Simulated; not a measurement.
A relaxed cell of Ti2AlC is given with its symmetry left out. The cell was found from a structure generator's guess, not taken from experiment.

These are results of DFT PBE, scalar-relativistic, plane waves, PAW, not measurements. Cutoff 420 eV, Γ-centred mesh, Gaussian smearing, no spin polarisation.

```
Ti Al C
1.0
     2.93551    0.00000    0.00000
     0.00000    2.93551    0.00000
     0.00000    0.00000    7.22425
Ti Al C
2 1 1
Cartesian
  1.4678 1.4678 5.7306
  0.0000 0.0000 0.8651
  1.4678 1.4678 2.6968
  0.0000 0.0000 5.9723
```

The zero of energy is the elements' standard structures at the same level; no fitted shifts are applied.

Q: What space group does it have?

A: P4mm (No. 99). Conventional cell: a = 2.936 Å, c = 7.224 Å. Ti on its first site is surrounded by 4 C at 2.09 Å, 4 Ti at 2.94 Å, 1 Al at 3.03 Å and 4 Ti at 3.14 Å; Ti on its second site is surrounded by 1 C at 2.12 Å, 4 Al at 2.77 Å, 4 Ti at 2.94 Å and 4 Ti at 3.14 Å; Al is surrounded by 4 Ti at 2.77 Å, 4 Al at 2.94 Å and 1 Ti at 3.03 Å; C has 5 Ti at 2.09–2.12 Å.

Q: What is its formation energy per atom?

A: −0.15 eV/atom.

Q: Is it a metal?

A: Yes, bands cross the Fermi level on the 16×16×8 mesh.

The last run used a 16×16×8 mesh (in the run's order of axes) for its 4-atom cell and Gaussian smearing of 0.10 eV. The reference form of C is held partly by dispersion forces, which this level lacks. A structure relaxed within its symmetry needn't be a true minimum. Another cell of Ti2AlC relaxed alike, in P6_3/mmc (a Materials Project cell), lies 0.56 eV/atom lower, so this cell isn't the stable form at this level.

Wall-clock times, where recorded: PBE single point (2 runs, 4 atoms), 14 to 49 s each; PBE cell relaxation (3 runs, 4 to 8 atoms), 3.7 to 7.9 min each. They ran on one thread of Intel Xeon at 2.5 GHz (Skylake/Cascade Lake). Launch command: `dft run input.yaml --threads 1 --pin off --max-ram 2560MiB --backend cpu --events-out ev --progress --plain --runs-dir out`. This isn't a like-for-like benchmark. The hosts were shared with other jobs. The program was a development build.
